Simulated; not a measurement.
WN₂: how the free axis answers a strain

WN₂, R-3m, a = 2.983 Å, c = 13.801 Å. The structure is a COD entry; whether it is the stable form wasn't checked. The program: PBEsol+D3(BJ), PAW, 420 eV, Γ-centred 12×12×4 mesh on 9 atoms, Gaussian smearing 0.10 eV; no spin polarisation. Series: biaxial strain in the a-b plane, c and atoms relaxed; x is the strain in per cent. y is the change of c in per cent of 13.801 Å.

| x (%) | y (%) |
| --- | --- |
| -6.0 | ? |
| -4.0 | 2.74 |
| -2.0 | 1.46 |
| 0.0 | 0.00 |
| 2.0 | -1.89 |
| 4.0 | -4.13 |
| 6.0 | -7.22 |

Fit y = c1 x + c2 x² to the other rows, say what c1 measures, and predict the missing y.

Least squares on the rows shown. y = −0.8723 x − 0.05189 x². With no stress along c, c1 = −2C13/C33 = -0.872. With a term in x³ added, the coefficient of x becomes -0.8097, 7 % less, which shows how far this figure hangs on the form. At x = -6.0 the fit asked for gives 3.37 %. The run gave 3.80 %, so the fit is 0.43 % too low, 3.9 % of the span of the series, against an rms of 0.12 % on the fitted rows. The row lies outside the fitted range. With a term in x³ added, a fit to the same known rows predicts 3.98 %, a smaller miss on the other side.

Spin–orbit coupling is left out, which can shift energies with elements as heavy as these.

Cost: 7 runs of about 16 core-minutes in all, on Arm Neoverse V1 (shared hosts).